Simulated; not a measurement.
Calculated electric field gradients for KBH₄

The cell is a COD entry, its atoms then relaxed with PBE in this cell.

Space group P4_2/nmc:1 (No. 137); a = 4.6836, c = 6.5707 Å.

```csv
site,Wyckoff,site symmetry,x,y,z
K,2a,-4m2,0.0000,0.0000,0.0000
B,2b,-4m2,0.0000,0.0000,0.5000
H,8g,.m.,0.5000,0.2857,0.8922
```

One atom of each set is listed.

The numbers come from a DFT calculation (PBE, plane waves and PAW, scalar-relativistic, 420 eV cutoff, Γ-centred 6×6×4 k-points, Fermi–Dirac smearing 0.02 eV).

Conventions: |V_zz| ≥ |V_yy| ≥ |V_xx|, η = (V_xx − V_yy)/V_zz, C_Q = eQV_zz/h.

³⁹K: I = 3/2, Q = 60.30 mb; ¹⁰B: I = 3, Q = 84.59 mb; 2H: I = 1, Q = 2.858 mb. Nuclear quadrupole moments: year-2017 set (Pyykkö).

Question: Which values are expected at the nuclei?

Answer: 

| site | atoms | first shell | V_zz (10²¹ V/m²) | η | C_Q (MHz) |
| --- | --- | --- | --- | --- | --- |
| K | 2 | 12 H at 2.77–2.79 Å | -0.16 | 0.00 | -0.226 |
| B | 2 | 4 H at 1.23 Å | <0.005 | – | ≈0 |
| H | 8 | 1 B at 1.23 Å | 1.75 | 0.00 | 0.121 |

An axis of threefold or higher order runs through K, so V_zz lies along it and η is zero. At H V_zz points along its bond to B (within 1°).

The lattice is static: at room temperature BH₄ may turn and average the couplings of its hydrogen.

The relaxation (4 steps) took 15 s of wall time (15 s of CPU time) and 0.5 GiB at its peak, on 1 thread of Intel Xeon Platinum 8375C CPU @ 2.90GHz (Ice Lake) (x86_64; 2 cores open to the job, memory cap 2.5 GiB, no GPU), a shared host with a load of 0.2 a core.
